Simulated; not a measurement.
Runs of the program on Se. Symmetry: P3_121, No. 152, trigonal system. Conventional cell: a = 4.366 Å, b = 4.366 Å, c = 4.954 Å, α = 90.00°, β = 90.00°, γ = 120.00°. Around Se (site symmetry 2) lie 2 Se at 2.37 Å.

```csv
task,level,potentials or basis,cell,k mesh,cutoff (eV),gap on the mesh (eV),pressure (GPa),V0 of scaled cells (Å³/atom),B0 (GPa)
equation of state,PBE,SPMS NC,as given,7 × 7 × 6,816,-,-,28.67,50
equation of state,PBE,built-in PAW large core,as given,7 × 7 × 6,420,-,-,28.66,50
relaxation of cell and atoms,PBEsol+D4,built-in PAW,relaxed,7 × 7 × 6,420,(a),0.0,-,-
single point,PBE,built-in PAW,as given,5 × 5 × 4,420,(b),2.8,-,-
```

Alike in all rows: no spin polarisation; smearing fermi-dirac 0.05 eV.

Task: Estimate the missing entries.

Result: (a) 0.84; (b) 1.24.

Caveats: the cell was scaled at fixed shape and fractional positions, which overstates the stiffness of a crystal with free parameters, most of all of layers and chains (some runs); odd divisions of the mesh miss points on the zone boundary, where band edges often lie, so the gap on the mesh can be too wide (some runs); this set keeps more shells in the core, which shifts pressures and gaps (some runs); the volume moved by over 15 % (some runs); the plane-wave basis is chosen anew once the cell has moved, so the energies of steps on either side of that aren't comparable (some runs); the volume moved by -16 % from the deposited cell, more than functionals usually miss (some runs); the PAW data sets come from PBE, with cores solved anew for the run's functional, which leaves a small shift of forces and pressure (some runs).

A k mesh can miss the band edges, and the runs leave out spin-orbit coupling on Se.

Wall-clock times with 3 atoms in the input: PBE single point, 2 s; PBEsol+D4 cell relaxation, 32 s; PBE equation of state (2 runs), 23 to 55 s each. They ran on 2 threads of Arm Neoverse V1. The times give a sense of scale, and aren't a controlled comparison. The hosts were shared, and the program was a development build.
